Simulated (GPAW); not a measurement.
Au:

```
CELL_PARAMETERS angstrom
2.90000 0.00000 0.00000
-1.45000 2.51147 0.00000
0.00000 0.00000 4.88000
ATOMIC_POSITIONS crystal
Au 0.66667 0.33333 0.25000
Au 0.33333 0.66667 0.75000
```

This isn't the form of Au at room conditions, which is fcc.

* Program: GPAW 26.7.0
* Task: relaxation of cell and atoms
* Functional: PBEsol
* Dispersion: D3
* Potentials or basis: PAW data sets generated in the run's folder for this functional
* Cutoff: 600 eV
* Basis: pw
* k mesh: 9 × 9 × 5
* Occupations: fermi-dirac, width 0.05 eV
* Spin: no spin polarisation

At the start: pressure -8.6 GPa; volume 17.77 Å³/atom.

Task: How do energy, volume and symmetry change on relaxing?

Result: Over 6 steps the energy falls by 27.6 meV/atom and the volume is 16.81 Å³/atom (-5.4 %); space group P6_3/mmc (No. 194, to 0.05 Å).

The path:
```csv
step,energy change (eV),largest force (eV/Å),pressure (GPa),volume (Å³)
1,0.0000,0.0000,-8.58,35.54
2,-0.0322,0.0000,-5.77,34.82
3,-0.0543,0.0000,0.86,33.47
4,-0.0548,0.0000,-0.02,33.63
5,-0.0550,0.0000,-0.08,33.64
6,-0.0553,0.0000,-0.06,33.63
```

Final structure:
```yaml
crystal:
  lattice:
    - [2.85600, 0.00000, 0.00000]
    - [-1.42800, 2.47337, 0.00000]
    - [0.00000, 0.00000, 4.76064]
  atoms:
    - { symbol: Au, position: [0.66667, 0.33333, 0.25000] }
    - { symbol: Au, position: [0.33333, 0.66667, 0.75000] }
```

Caveat: with this Au data set, volumes or pressures lay over 1.5 % or 2 GPa off other programs in two to four cells of ten; the real-space grid changes only in steps as the cell moves; pairwise dispersion overbinds metals, which lowers pressure and volume.

Timing: the PBEsol+D3 cell relaxation behind this (2 atoms in its input) took 74 s on one thread of Intel Xeon 6975P-C (Granite Rapids). The host was shared with other jobs.
